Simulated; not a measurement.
# Tl2TeCl6: core levels

Aim: core-level binding energies of Tl2TeCl6 from total-energy differences with a core hole, after relaxing the positions. The cell is a COD entry. Planned: a relaxation, then the dielectric response, then core holes.

Computed with an electronic-structure code (DFT, PBE, plane-wave PAW, default files, scalar-relativistic, unless a step's input says otherwise).

1 further run of the same task is left out (it didn't finish).

## 1. The starting structure

It takes space group Fm-3m (No. 225, cubic). Conventional cell: a = 10.107 Å, b = 10.107 Å, c = 10.107 Å, α = 90.00°, β = 90.00°, γ = 90.00°. Tl (site symmetry -43m) has 12 Cl at 3.57 Å as nearest neighbours. Te (site symmetry m-3m) has 6 Cl at 2.48 Å as nearest neighbours. Around Cl (site symmetry 4mm) lie 1 Te at 2.48 Å and 4 Cl at 3.50 Å and 4 Tl at 3.57 Å.

Coordinates:

```xyz
9
Lattice="0.0000 5.0535 5.0535 5.0535 0.0000 5.0535 5.0535 5.0535 0.0000" Properties=species:S:1:pos:R:3 pbc="T T T"
Tl    2.5267    2.5267    2.5267
Tl    7.5802    7.5802    7.5802
Te    0.0000    0.0000    0.0000
Cl    2.4762    5.0535    5.0535
Cl    5.0535    2.4762    5.0535
Cl    7.6308    5.0535    5.0535
Cl    5.0535    7.6308    5.0535
Cl    5.0535    5.0535    2.4762
Cl    5.0535    5.0535    7.6308
```

## 2. Relaxation of the positions

File input.yaml:

```yaml
crystal:
  lattice:
    - [0.0, 5.0535, 5.0535]
    - [5.0535, 0.0, 5.0535]
    - [5.0535, 5.0535, 0.0]
  atoms:
    - { symbol: Tl, position: [0.25, 0.25, 0.25] }
    - { symbol: Tl, position: [0.75, 0.75, 0.75] }
    - { symbol: Te, position: [0.0, 0.0, 0.0] }
    - { symbol: Cl, position: [0.755, 0.245, 0.245] }
    - { symbol: Cl, position: [0.245, 0.755, 0.245] }
    - { symbol: Cl, position: [0.245, 0.755, 0.755] }
    - { symbol: Cl, position: [0.755, 0.245, 0.755] }
    - { symbol: Cl, position: [0.245, 0.245, 0.755] }
    - { symbol: Cl, position: [0.755, 0.755, 0.245] }
kpoints:
  mp_grid: { grid: [5, 5, 5] }
scf:
  occupations: { method: fermi_dirac, width: 0.02 }
hamiltonian:
  xc: pbe
  pseudopotentials: { kind: paw }
output:
  forces: true
  stress: true
  populations: true
  efg:
    quadrupole_moments_barn: { Cl: -0.08112 }
    contact_densities: true
relax:
  f_tol: 0.02
  max_steps: 60
```

Command:

```bash
> dft run input.yaml --threads 1 --pin off --max-ram 2560MiB --backend cpu --events-out ev --progress --plain --runs-dir out
```

Output:

```text
Warning: output.stress: scf.convergence.dr2_threshold = 1e-7 eV (the SCF's general default) is looser than the 9e-10 eV advised for a printed stress (1e-10 eV for each atom of the cell: 9). What an SCF threshold leaves in a stress goes as its square root, and in the free energy as the threshold itself, and one threshold admits the most on a small cell: of the crystals measured, under no hybrid functional and no lock of the moments, on runs that ended without the residual-converged pass, on stresses that held no estimate of that error, the worst erred by over 100 MPa in a component at 1e-7 eV an atom and by under 5 at 1e-10. Every solve of this run answers to scf.convergence.dr2_threshold, and the tensor of one is reported: a single SCF on the reported geometry and on this run's grids (its basis.xc_grid and basis.ecutrho_ratio typed), with scf.convergence.dr2_threshold at 9e-10 eV or tighter, prints it and tightens no other solve. Else set scf.convergence.dr2_threshold to 9e-10 eV or tighter. The threshold is an SCF's pass mark: one that does not reach it within its budget of iterations ends unconverged, or closes short of it on a stop that the run arms, and scf.convergence.dr2_threshold's page says what that costs each kind of run
Warning: RAYON_NUM_THREADS=1 ignored (pool sized by the plan → 1); use --threads N
Te, Tl: output.efg is read without spin–orbit coupling, which moves field gradients at and beside such atoms by some per cent and up to a factor of two; PAW files take it under magnetization.noncollinear and magnetization.spin_orbit
Engine: dft, x86_64-unknown-linux-gnu
Pseudopotentials: kind: paw
Pseudopotential: Tl, paw, valence charge 13, recommended cutoff 420 eV (normal), Tl.paw
Pseudopotential: Te, paw, valence charge 16, recommended cutoff 420 eV (normal), Te.paw
Pseudopotential: Cl, paw, valence charge 7, recommended cutoff 420 eV (normal), Cl.paw
Functional definition: PBE
  parameter kappa = 0.804
  parameter beta = 0.06672455060314922
  exchange = pbe_x(kappa = kappa, mu = beta*pi^2/3)
  correlation = pbe_c(beta = beta)
Crystal: 9 atoms, lattice volume = 258.111 Å³
Basis set: ecut = 420 eV, 5029 PW (Γ), exchange–correlation on 96×96×96 points (8 copies of the dense FFT grid, shifted against one another)
Bands: 51, of which v1, the nominal top of the filled ones, is band 42 counted from 1 (41 counted from 0)
Symmetry: 48 space group operations
Space group: Fm-3m (ITA 225), of the structure as read, at distance tolerance 6.4e-5 Å
k-points: 10 of 125
Non-local potential: Tl, projectors of the file, l = 0: 2, l = 1: 2, l = 2: 2, l = 3: 1
Non-local potential: Te, projectors of the file, l = 0: 2, l = 1: 2, l = 2: 2, l = 3: 2
Non-local potential: Cl, projectors of the file, l = 0: 2, l = 1: 2, l = 2: 2
PAW form: soft (Blöchl's): semilocal exchange-correlation on the pseudo side does not see the compensation charge
PAW one-centre angular grid: Tl, 590 points (default); XC on 64 Gauss nodes
PAW one-centre angular grid: Te, 590 points (default); XC on 64 Gauss nodes
PAW one-centre angular grid: Cl, 110 points (default); XC on 64 Gauss nodes
Initial density: superposition of atomic densities (neutral atoms: chi_scale 0, normalization atom), corrected by the library's trained network
Initial wavefunctions: pseudopotential atomic-orbital guess
Functional: x = pbe(κ = 0.804, μ = 0.2195149727645171), c = pbe(β = 0.06672455060314922)
SCF iter   1: F=—  HF=-36352.385217 eV  |F-HF|=—  |Δ(HF+E_count)|=         —  Δρ=6.53e-4  dr2=1.24e-3  ethr=1.77e-3  ⟨swp⟩=11.9  Hψ=2534  notcnv=0
preconditioner: auto → Resta (q_TF=auto, 2.263 Å⁻¹)  ε∞=4.3  [insulator: Δε(μ)=2.649 eV  Ē_g=10.932 eV  σ=0.020 eV  W_gap=1.00  n_scr=58 (ndim 8)  ℏωp=19.9 eV  f_vac=0.029  D(μ)=0.00/eV (n_scr^D=0)  ε∞_Penn≈4.3]
SCF iter   2: F=—  HF=-36352.384569 eV  |F-HF|=—  |Δ(HF+E_count)|=   6.47e-4  Δρ=3.27e-4  dr2=2.79e-4  ethr=1.48e-6  ⟨swp⟩=2.9  Hψ=1161  notcnv=0  defer=23
SCF iter   3: F=—  HF=-36352.384663 eV  |F-HF|=—  |Δ(HF+E_count)|=   9.38e-5  Δρ=1.56e-4  dr2=9.12e-5  ethr=3.32e-7  ⟨swp⟩=2.8  Hψ=916  notcnv=0  defer=23
iter 4 did not close the SCF: its close was put off for the readings that it lacked (scf_convergence_deferred on its scf_iter line)
SCF iter   4: F=-36352.384710 eV  HF=-36352.384713 eV  |F-HF|=2.31e-6  |Δ(HF+E_count)|=   4.98e-5  Δρ=3.62e-5  dr2=6.62e-6  ethr=1.09e-7  ⟨swp⟩=2.0  Hψ=850  notcnv=0  defer=23
iter 5 did not close the SCF: its close was put off for the readings that it lacked (scf_convergence_deferred on its scf_iter line)
SCF iter   5: F=-36352.384712 eV  HF=-36352.384713 eV  |F-HF|=7.34e-7  |Δ(HF+E_count)|=   1.67e-7  Δρ=1.53e-5  dr2=1.80e-6  ethr=7.88e-9  ⟨swp⟩=2.0  Hψ=900  notcnv=0  defer=23
SCF iter   6: F=-36352.384713 eV  HF=-36352.384713 eV  |F-HF|=3.38e-8  |Δ(HF+E_count)|=   1.77e-7  Δρ=3.76e-6  dr2=4.71e-8  ethr=2.14e-9  ⟨swp⟩=2.0  Hψ=1582  notcnv=0
SCF 1 converged in 6 iterations: F = -36352.384713 eV  dr2 = 4.71e-8
relax step   1: F+E_penalty+E_count = -36352.38471310 eV  Δ(F+E_penalty+E_count) = +0.000e0 eV  max|allowed force component| = 9.315e-1 eV/Å  Δτ_max = 0.0000 Å  (6 SCF iters, dr2 threshold 1.00e-5 eV, accepted)
Initial density: handed on by an earlier stage of this run
Initial wavefunctions: those handed on with the density
iter 1 solved again at ethr=6.92e-5 eV; its pass at ethr=3.10e-3 eV (dr2=5.82e-2 eV) is discarded
SCF iter   1: F=—  HF=-36352.498209 eV  |F-HF|=—  |Δ(HF+E_count)|=         —  Δρ=5.90e-3  dr2=6.34e-2  ethr=6.92e-5  ⟨swp⟩=1.3  Hψ=2191  notcnv=0  defer=40
preconditioner: auto → Resta (q_TF=auto, 2.263 Å⁻¹)  ε∞=4.6  [insulator: Δε(μ)=2.291 eV  Ē_g=10.551 eV  σ=0.020 eV  W_gap=1.00  n_scr=58 (ndim 8)  ℏωp=19.9 eV  f_vac=0.020  D(μ)=0.00/eV (n_scr^D=0)  ε∞_Penn≈4.6]
SCF iter   2: F=—  HF=-36352.486633 eV  |F-HF|=—  |Δ(HF+E_count)|=   1.16e-2  Δρ=3.13e-3  dr2=1.99e-2  ethr=6.92e-5  ⟨swp⟩=2.0  Hψ=549  notcnv=0  defer=40
SCF iter   3: F=—  HF=-36352.481061 eV  |F-HF|=—  |Δ(HF+E_count)|=   5.57e-3  Δρ=3.71e-4  dr2=1.32e-3  ethr=2.37e-5  ⟨swp⟩=2.2  Hψ=826  notcnv=0  defer=40
SCF iter   4: F=—  HF=-36352.480866 eV  |F-HF|=—  |Δ(HF+E_count)|=   1.95e-4  Δρ=2.00e-4  dr2=1.78e-4  ethr=1.57e-6  ⟨swp⟩=2.1  Hψ=647  notcnv=0  defer=40
SCF iter   5: F=-36352.480946 eV  HF=-36352.480945 eV  |F-HF|=5.31e-7  |Δ(HF+E_count)|=   7.92e-5  Δρ=5.54e-5  dr2=1.42e-5  ethr=6.46e-8  ⟨swp⟩=3.0  Hψ=2180  notcnv=0
SCF 2 converged in 5 iterations: F = -36352.480946 eV  dr2 = 1.42e-5
relax step   2: F+E_penalty+E_count = -36352.48094593 eV  Δ(F+E_penalty+E_count) = -9.623e-2 eV  max|allowed force component| = 5.816e-1 eV/Å  Δτ_max = 0.1309 Å  (5 SCF iters, dr2 threshold 5.42e-5 eV, accepted)
SCF iter   1: F=—  HF=-36352.584214 eV  |F-HF|=—  |Δ(HF+E_count)|=         —  Δρ=2.33e-3  dr2=8.77e-3  ethr=1.11e-4  ⟨swp⟩=5.2  Hψ=1255  notcnv=0  defer=40
preconditioner: auto → Resta (q_TF=auto, 2.263 Å⁻¹)  ε∞=4.5  [insulator: Δε(μ)=2.472 eV  Ē_g=10.701 eV  σ=0.020 eV  W_gap=1.00  n_scr=58 (ndim 8)  ℏωp=19.9 eV  f_vac=0.024  D(μ)=0.00/eV (n_scr^D=0)  ε∞_Penn≈4.5]
SCF iter   2: F=—  HF=-36352.582590 eV  |F-HF|=—  |Δ(HF+E_count)|=   1.62e-3  Δρ=1.26e-3  dr2=2.73e-3  ethr=1.04e-5  ⟨swp⟩=2.0  Hψ=857  notcnv=0  defer=40
SCF iter   3: F=—  HF=-36352.581882 eV  |F-HF|=—  |Δ(HF+E_count)|=   7.08e-4  Δρ=1.69e-4  dr2=2.95e-4  ethr=3.25e-6  ⟨swp⟩=2.0  Hψ=715  notcnv=0  defer=40
SCF iter   4: F=—  HF=-36352.581827 eV  |F-HF|=—  |Δ(HF+E_count)|=   5.53e-5  Δρ=9.14e-5  dr2=3.38e-5  ethr=3.52e-7  ⟨swp⟩=2.0  Hψ=638  notcnv=0  defer=40
SCF iter   5: F=-36352.581845 eV  HF=-36352.581842 eV  |F-HF|=2.73e-6  |Δ(HF+E_count)|=   1.51e-5  Δρ=2.24e-5  dr2=1.89e-6  ethr=2.52e-8  ⟨swp⟩=4.0  Hψ=1758  notcnv=0
SCF 3 converged in 5 iterations: F = -36352.581845 eV  dr2 = 1.89e-6
relax step   3: F+E_penalty+E_count = -36352.58184469 eV  Δ(F+E_penalty+E_count) = -1.009e-1 eV  max|allowed force component| = 7.322e-2 eV/Å  Δτ_max = 0.0503 Å  (5 SCF iters, dr2 threshold 2.11e-5 eV, accepted)
SCF iter   1: F=—  HF=-36352.583490 eV  |F-HF|=—  |Δ(HF+E_count)|=         —  Δρ=2.88e-4  dr2=1.55e-4  ethr=1.75e-6  ⟨swp⟩=3.5  Hψ=1159  notcnv=0  defer=40
preconditioner: auto → Resta (q_TF=auto, 2.263 Å⁻¹)  ε∞=4.4  [insulator: Δε(μ)=2.488 eV  Ē_g=10.718 eV  σ=0.020 eV  W_gap=1.00  n_scr=58 (ndim 8)  ℏωp=19.9 eV  f_vac=0.024  D(μ)=0.00/eV (n_scr^D=0)  ε∞_Penn≈4.4]
SCF iter   2: F=—  HF=-36352.583452 eV  |F-HF|=—  |Δ(HF+E_count)|=   3.79e-5  Δρ=1.56e-4  dr2=5.42e-5  ethr=1.85e-7  ⟨swp⟩=2.0  Hψ=750  notcnv=0  defer=40
SCF iter   3: F=—  HF=-36352.583304 eV  |F-HF|=—  |Δ(HF+E_count)|=   1.48e-4  Δρ=2.21e-5  dr2=5.28e-6  ethr=6.45e-8  ⟨swp⟩=2.0  Hψ=783  notcnv=0  defer=40
SCF iter   4: F=—  HF=-36352.583303 eV  |F-HF|=—  |Δ(HF+E_count)|=   9.21e-8  Δρ=1.34e-5  dr2=6.82e-7  ethr=6.28e-9  ⟨swp⟩=2.0  Hψ=630  notcnv=0  defer=40
SCF iter   5: F=-36352.583304 eV  HF=-36352.583304 eV  |F-HF|=2.78e-8  |Δ(HF+E_count)|=   5.21e-7  Δρ=2.67e-6  dr2=1.76e-8  ethr=1.19e-10  ⟨swp⟩=3.0  Hψ=2229  notcnv=0
SCF 4 converged in 5 iterations: F = -36352.583304 eV  dr2 = 1.76e-8
relax step   4: F+E_penalty+E_count = -36352.58330396 eV  Δ(F+E_penalty+E_count) = -1.459e-3 eV  max|allowed force component| = 1.143e-3 eV/Å  Δτ_max = 0.0065 Å  (5 SCF iters, accepted)
NSCF: frozen V_eff on 10 k-points
the band table was solved once a step of the walk had ended and its energy, with any forces and stress, was formed, with the checks that follow a solve (2480 applications of the Hamiltonian). They found nothing against the state; the energy, forces and stress were not computed again (output.eigenvalues in the input reference)
SCF converged after 5 iterations
Free energy (F): -36352.583304 eV
Harris-Foulkes:  -36352.583304 eV  (|F-HF|=2.78e-8)
Internal energy: -36352.583304 eV  (E = F + TS)
E sigma→0 (E₀):  -36352.583304 eV
Fermi energy:    5.073085 eV
--- Per-component energies (eV) ---
  E_band       = -537.001940
  E_kinetic    = 1806.104220
  E_local      = -5391.199567  (includes V_loc(G=0)·N_el)
  E_nonlocal   = 495.922702
  E_hartree    = 2282.510490
  E_xc         = -1228.117752
  E_vxc        = -1118.564358  (∫ρ·V_xc dr)
  E_paw        = -28938.562718  (= ΣΔE_a)
  E_vpaw       = -894.291525  (= ΣTr[D̂ρ^β])
  E_aug_tail   = 0.000451  (compensation charges beyond the density's cutoff)
  E_ewald      = -5379.241130
  E_smearing   = -0.000000  (= −TS)
  E_closure    = -0.000000  (closes the sum)
  Σ components = -36352.583304   (vs F -36352.583304, Δ=0.00e0)
--- Forces (eV/Å), atoms counted from 1 ---
  atom   1  Tl    -0.00000000     0.00000000    -0.00000000
  atom   2  Tl     0.00000000     0.00000000    -0.00000000
  atom   3  Te     0.00000000    -0.00000000     0.00000000
  atom   4  Cl    -0.00114333    -0.00000000     0.00000000
  atom   5  Cl     0.00000000    -0.00114333     0.00000000
  atom   6  Cl     0.00114333     0.00000000     0.00000000
  atom   7  Cl    -0.00000000     0.00114333     0.00000000
  atom   8  Cl    -0.00000000     0.00000000    -0.00114333
  atom   9  Cl     0.00000000    -0.00000000     0.00114333
  max |Σ_I F_I| component: 1.26e-17 eV/Å
--- Stress (GPa, compression-positive) ---
        1.327719      -0.000000       0.000000
       -0.000000       1.327719      -0.000000
        0.000000      -0.000000       1.327719
  P = ⅓ Tr σ = 1.3277 GPa (13.277 kbar)
--- PAW observables at the nuclei: V_zz in 10²¹ V/m², potentials from the cell's mean, atoms counted from 1 ---
  atom   1  Tl V_zz =    -0.000000   η = 0.0000   by run symmetry: forbidden
            electrostatic potential = -17127.441407 V   contact ρ = 15284079.443791 e/Å³
  atom   2  Tl V_zz =    -0.000000   η = 0.0000   by run symmetry: forbidden
            electrostatic potential = -17127.441407 V   contact ρ = 15284079.443791 e/Å³
  atom   3  Te V_zz =    +0.000000   η = 0.0000   by run symmetry: forbidden
            electrostatic potential = -8641.175809 V   contact ρ = 1468915.005562 e/Å³
  atom   4  Cl V_zz =   +14.623480   η = 0.0000   by run symmetry: allowed   C_q = -28.6836 MHz
            electrostatic potential = -1775.277735 V   contact ρ = 24097.913010 e/Å³
  atom   5  Cl V_zz =   +14.623480   η = 0.0000   by run symmetry: allowed   C_q = -28.6836 MHz
            electrostatic potential = -1775.277735 V   contact ρ = 24097.913010 e/Å³
  atom   6  Cl V_zz =   +14.623480   η = 0.0000   by run symmetry: allowed   C_q = -28.6836 MHz
            electrostatic potential = -1775.277735 V   contact ρ = 24097.913010 e/Å³
  atom   7  Cl V_zz =   +14.623480   η = 0.0000   by run symmetry: allowed   C_q = -28.6836 MHz
            electrostatic potential = -1775.277735 V   contact ρ = 24097.913010 e/Å³
  atom   8  Cl V_zz =   +14.623480   η = 0.0000   by run symmetry: allowed   C_q = -28.6836 MHz
            electrostatic potential = -1775.277735 V   contact ρ = 24097.913010 e/Å³
  atom   9  Cl V_zz =   +14.623480   η = 0.0000   by run symmetry: allowed   C_q = -28.6836 MHz
            electrostatic potential = -1775.277735 V   contact ρ = 24097.913010 e/Å³
--- Band table (eV; the first three rows and the last of 10) ---
  k-point 0: bands = ["-34.0872", "-34.0872", "-34.0872", "-34.0822", "-34.0822", "-11.4032", "-10.1528", "-10.1528", "-10.1528", "-9.7831", "-9.7831", "-6.6516", "-5.9349", "-5.9349", "-5.9326", "-5.9326", "-5.9326", "-5.9235", "-5.9235", "-5.9193", "-5.9193", "-5.9193", "-0.9473", "-0.9473", "-0.9473", "0.1537", "0.2476", "0.6778", "0.6778", "0.6778", "2.0785", "2.0785", "2.2578", "2.2578", "2.2578", "2.2805", "2.2805", "2.2805", "2.6187", "2.9812", "2.9812", "2.9812", "6.6982", "6.6982", "6.6982", "9.4106", "9.4106", "9.4106", "9.7134", "9.7134", "9.7134"]
  k-point 1: bands = ["-34.0872", "-34.0872", "-34.0872", "-34.0822", "-34.0822", "-11.3677", "-10.2194", "-10.1292", "-10.1292", "-9.8103", "-9.8103", "-6.5802", "-5.9372", "-5.9372", "-5.9348", "-5.9326", "-5.9326", "-5.9273", "-5.9273", "-5.9243", "-5.9222", "-5.9222", "-1.0700", "-0.8309", "-0.8309", "-0.1818", "0.0467", "0.7929", "0.7929", "1.3412", "1.8499", "1.8499", "2.1325", "2.1325", "2.1679", "2.3396", "2.3547", "2.3547", "2.8712", "2.8712", "2.9071", "3.1076", "6.5559", "6.9434", "6.9434", "8.7519", "8.8833", "9.2572", "9.2572", "9.3800", "9.3800"]
  k-point 2: bands = ["-34.0872", "-34.0872", "-34.0872", "-34.0822", "-34.0822", "-11.3019", "-10.3332", "-10.0791", "-10.0791", "-9.8661", "-9.8661", "-6.4645", "-5.9411", "-5.9411", "-5.9375", "-5.9369", "-5.9369", "-5.9331", "-5.9298", "-5.9298", "-5.9259", "-5.9259", "-1.2274", "-0.6037", "-0.6037", "-0.4479", "-0.2228", "1.0403", "1.0403", "1.5331", "1.5331", "1.7836", "1.7836", "2.0905", "2.4153", "2.4976", "2.5006", "2.5006", "2.6921", "2.6921", "2.7249", "3.5584", "6.3086", "7.3214", "7.3214", "7.8308", "7.9299", "9.0354", "9.0354", "9.0575", "9.0575"]
  k-point 9: bands = ["-34.0872", "-34.0872", "-34.0872", "-34.0822", "-34.0822", "-11.2635", "-10.2620", "-10.1646", "-10.1255", "-9.9192", "-9.8286", "-6.3897", "-5.9464", "-5.9428", "-5.9423", "-5.9409", "-5.9382", "-5.9357", "-5.9353", "-5.9279", "-5.9269", "-5.9258", "-0.9518", "-0.7992", "-0.6549", "-0.5319", "-0.3990", "1.2043", "1.3803", "1.4153", "1.7030", "1.8973", "1.9097", "2.1712", "2.1937", "2.2351", "2.3590", "2.4615", "2.5380", "2.6264", "2.7807", "3.7896", "6.8962", "7.1447", "7.3334", "7.7383", "8.0755", "8.2586", "8.6520", "8.7237", "8.7725"]
--- Relaxed structure (4 steps of the walk, 4 accepted, 0 SCFs on fresh bases) ---
  F+E_penalty+E_count = -36352.58330396 eV   max|allowed force component| = 1.143e-3 eV/Å
  atoms:
    - { symbol: Tl, position: [0.25, 0.25, 0.25] }
    - { symbol: Tl, position: [0.7500000000000001, 0.7500000000000001, 0.7500000000000001] }
    - { symbol: Te, position: [4.348108049676374e-18, 7.6282597362745e-20, -1.9070649340685846e-18] }
    - { symbol: Cl, position: [0.7476690481732029, 0.2523309518267971, 0.2523309518267971] }
    - { symbol: Cl, position: [0.2523309518267971, 0.7476690481732029, 0.2523309518267971] }
    - { symbol: Cl, position: [0.252330951826797, 0.747669048173203, 0.7476690481732029] }
    - { symbol: Cl, position: [0.7476690481732029, 0.2523309518267971, 0.7476690481732029] }
    - { symbol: Cl, position: [0.2523309518267971, 0.2523309518267971, 0.7476690481732029] }
    - { symbol: Cl, position: [0.7476690481732029, 0.7476690481732029, 0.2523309518267971] }
--- Löwdin populations: 9 sites ---
  site symbol       q [e]
     0     Tl     12.6321
     1     Tl     12.6321
     2     Te     14.5834
     3     Cl      7.3094
     4     Cl      7.3094
     5     Cl      7.3094
     6     Cl      7.3094
     7     Cl      7.3094
     8     Cl      7.3094
  spilling = 0.003522 (of n_electrons = 84.000000)
```

Run time: 34 s. Hardware: 1 thread of AMD EPYC 7R43 (Zen 3), shared host; peak memory 0.73 GiB.

The steps of the relaxation:

| step | energy change (eV) | largest force component (eV/Å) |
| --- | --- | --- |
| 1 | 0.0000 | 0.932 |
| 2 | -0.0962 | 0.582 |
| 3 | -0.1971 | 0.073 |
| 4 | -0.1986 | 0.001 |

Atom 9 and its like (Cl) moved farthest, 0.074 Å; the mean move was 0.049 Å.

The run ends with gap on the mesh 2.49 eV, largest force 0.001 eV/Å, pressure 1.3 GPa.

The printed gradients, by site:

```tsv
site	atoms	first shell	V_zz (10²¹ V/m²)	η	C_Q (MHz)
Tl	1, 2	12 Cl at 3.57 Å	0.00	–	–
Te	3	6 Cl at 2.55 Å	0.00	–	–
Cl	4, 5, 6, 7, …	1 Te at 2.55 Å	14.62	0.00	-28.7 (³⁵Cl)
```

V_zz is the principal component of the electric field gradient with the largest magnitude, η = (V_xx − V_yy)/V_zz and C_Q = eQV_zz/h. Nuclear quadrupole moments: year-2017 set (Pyykkö). A dash under C_Q marks elements without a common quadrupolar isotope.

Direction of the V_zz axis (Cartesian unit vector):

```
site  atom     x     y     z
  Cl     4  1.00  0.00  0.00
```

(Part 1 of 2 ends here.)
